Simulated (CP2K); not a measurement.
Write the native input for CP2K 2026.2 that does the following.

* Task: band structure
* Functional: r2SCAN
* Potentials or basis: POTENTIAL_UZH Sn GTH-SCAN-q4, S GTH-SCAN-q6; TZVP-MOLOPT-SCAN-GTH basis
* Density cutoff: 9184 eV
* k mesh: 7 × 7 × 7
* Occupations: fermi-dirac, width 0.05 eV
* Spin: no spin polarisation
* SCF solver: diagonalisation with k points
* Quickstep method: GPW
* EPS_DEFAULT: 1.0E-9
* EPS_SCF: 1.0E-6
* MAX_SCF: 100
* SCF_GUESS: ATOMIC
* k points reduced by the point group: yes
* Mesh centred on Gamma: yes
* CHOLESKY: OFF
* EPS_EIGVAL: 1.0E-7
* MIXING METHOD: BROYDEN_MIXING
* MIXING ALPHA: 0.4
* NBUFFER: 8
* NGRIDS: 4
* Basis sets: Sn TZVP-MOLOPT-SCAN-GTH-q4, S TZVP-MOLOPT-SCAN-GTH-q6
* Potentials: Sn GTH-SCAN-q4 of POTENTIAL_UZH, S GTH-SCAN-q6 of POTENTIAL_UZH
* ADDED_MOS: [14]
* Points a segment of the path (NPOINTS): 8
* Bands added on the path: 6
* REL_CUTOFF (Ry): 60 Ry
* MIXING BETA (1/bohr): 1.5 1/bohr
* CUTOFF of the grids: 675 Ry

Crystal: SnS.

```
CELL_PARAMETERS angstrom
6.10320 0.00000 0.00000
-4.69362 3.90115 0.00000
0.00000 0.00000 4.17700
ATOMIC_POSITIONS crystal
Sn 0.12000 0.88000 0.75000
Sn 0.88000 0.12000 0.25000
S 0.34900 0.65100 0.75000
S 0.65100 0.34900 0.25000
```

Measurements of this composition are mostly on another form, of space group No. 62.

These files were run (other wordings do the same):

sns_bands.inp

```
&GLOBAL
  PROJECT sns_bands
  RUN_TYPE ENERGY_FORCE
  PRINT_LEVEL LOW
&END GLOBAL
&FORCE_EVAL
  METHOD QS
  STRESS_TENSOR ANALYTICAL
  &DFT
    BASIS_SET_FILE_NAME BASIS_MOLOPT_UZH
    POTENTIAL_FILE_NAME POTENTIAL_UZH
    &MGRID
      CUTOFF 675
      REL_CUTOFF 60
      NGRIDS 4
    &END MGRID
    &QS
      METHOD GPW
      EPS_DEFAULT 1.0E-9
    &END QS
    &KPOINTS
      SCHEME MONKHORST-PACK 7 7 7
      GAMMA_CENTERED T
      SYMMETRY T
      SYMMETRY_BACKEND SPGLIB
    &END KPOINTS
    &SCF
      SCF_GUESS ATOMIC
      EPS_SCF 1.0E-6
      MAX_SCF 100
      ADDED_MOS 14
      CHOLESKY OFF
      EPS_EIGVAL 1.0E-7
      &DIAGONALIZATION ON
        ALGORITHM STANDARD
      &END DIAGONALIZATION
      &MIXING ON
        METHOD BROYDEN_MIXING
        ALPHA 0.4
        BETA 1.5
        NBUFFER 8
      &END MIXING
      &SMEAR ON
        METHOD FERMI_DIRAC
        ELECTRONIC_TEMPERATURE 580.23
      &END SMEAR
    &END SCF
    &XC
      &XC_FUNCTIONAL
        &MGGA_X_R2SCAN
        &END MGGA_X_R2SCAN
        &MGGA_C_R2SCAN
        &END MGGA_C_R2SCAN
      &END XC_FUNCTIONAL
    &END XC
    &PRINT
      &KPOINTS ON
      &END KPOINTS
      &MULLIKEN ON
      &END MULLIKEN
      &MO ON
        ENERGIES T
        OCCUPATION_NUMBERS T
        &EACH
          QS_SCF 0
        &END EACH
        ADD_LAST NUMERIC
      &END MO
      &BAND_STRUCTURE
        FILE_NAME bands.bs
        ADDED_MOS 6
        &KPOINT_SET
          UNITS B_VECTOR
          NPOINTS 8
          SPECIAL_POINT GAMMA 0.00000000 0.00000000 0.00000000
          SPECIAL_POINT X 0.28263877 0.28263877 0.00000000
          SPECIAL_POINT S 0.00000000 0.50000000 0.00000000
          SPECIAL_POINT R 0.00000000 0.50000000 0.50000000
          SPECIAL_POINT A 0.28263877 0.28263877 0.50000000
          SPECIAL_POINT Z 0.00000000 0.00000000 0.50000000
          SPECIAL_POINT GAMMA 0.00000000 0.00000000 0.00000000
          SPECIAL_POINT Y -0.50000000 0.50000000 0.00000000
          SPECIAL_POINT X1 -0.28263877 0.71736123 0.00000000
          SPECIAL_POINT A1 -0.28263877 0.71736123 0.50000000
          SPECIAL_POINT T -0.50000000 0.50000000 0.50000000
          SPECIAL_POINT Y -0.50000000 0.50000000 0.00000000
        &END KPOINT_SET
        &KPOINT_SET
          UNITS B_VECTOR
          NPOINTS 8
          SPECIAL_POINT Z 0.00000000 0.00000000 0.50000000
          SPECIAL_POINT T -0.50000000 0.50000000 0.50000000
        &END KPOINT_SET
      &END BAND_STRUCTURE
    &END PRINT
  &END DFT
  &SUBSYS
    &CELL
      ABC 6.1032021104 6.1032021104 4.1770000000
      ALPHA_BETA_GAMMA 90.0000000000 90.0000000000 140.2679874201
      PERIODIC XYZ
    &END CELL
    &COORD
      SCALED
      Sn  0.1200000000 0.8800000000 0.7500000000
      Sn  0.8800000000 0.1200000000 0.2500000000
      S   0.3490000000 0.6510000000 0.7500000000
      S   0.6510000000 0.3490000000 0.2500000000
    &END COORD
    &KIND Sn
      BASIS_SET TZVP-MOLOPT-SCAN-GTH-q4
      POTENTIAL GTH-SCAN-q4
    &END KIND
    &KIND S
      BASIS_SET TZVP-MOLOPT-SCAN-GTH-q6
      POTENTIAL GTH-SCAN-q6
    &END KIND
    &PRINT
      &ATOMIC_COORDINATES ON
      &END ATOMIC_COORDINATES
      &CELL ON
      &END CELL
    &END PRINT
  &END SUBSYS
  &PRINT
    &FORCES ON
    &END FORCES
    &STRESS_TENSOR ON
    &END STRESS_TENSOR
  &END PRINT
&END FORCE_EVAL
```

Potentials or basis: POTENTIAL_UZH Sn GTH-SCAN-q4, S GTH-SCAN-q6; TZVP-MOLOPT-SCAN-GTH basis.

Run with:

```bash
$ OMP_NUM_THREADS=2 cp2k.psmp -i sns_bands.inp -o sns_bands.out
```

It gave:

The pressure is -4.5 GPa, the largest force is 0.746 eV/Å and the band gap on the k mesh is 0.95 eV, indirect (least direct gap 1.09 eV). The band gap along the path is 0.71 eV, indirect (least direct gap 0.75 eV) and the mulliken charges are Sn +0.73; S -0.73 e.

Caveat: Mulliken charges move with the basis; spin-orbit coupling is left out, which moves the levels of the heavy elements; the mesh misses the band edges, which the band path finds closer together; the cell was measured hot, at 905 K; the basis of atomic orbitals isn't converged, which shifts pressures, moduli and gaps.

Wall time 45 s on 2 threads of AMD EPYC 9R14 (Zen 4), on a shared host, peak memory 0.71 GiB.
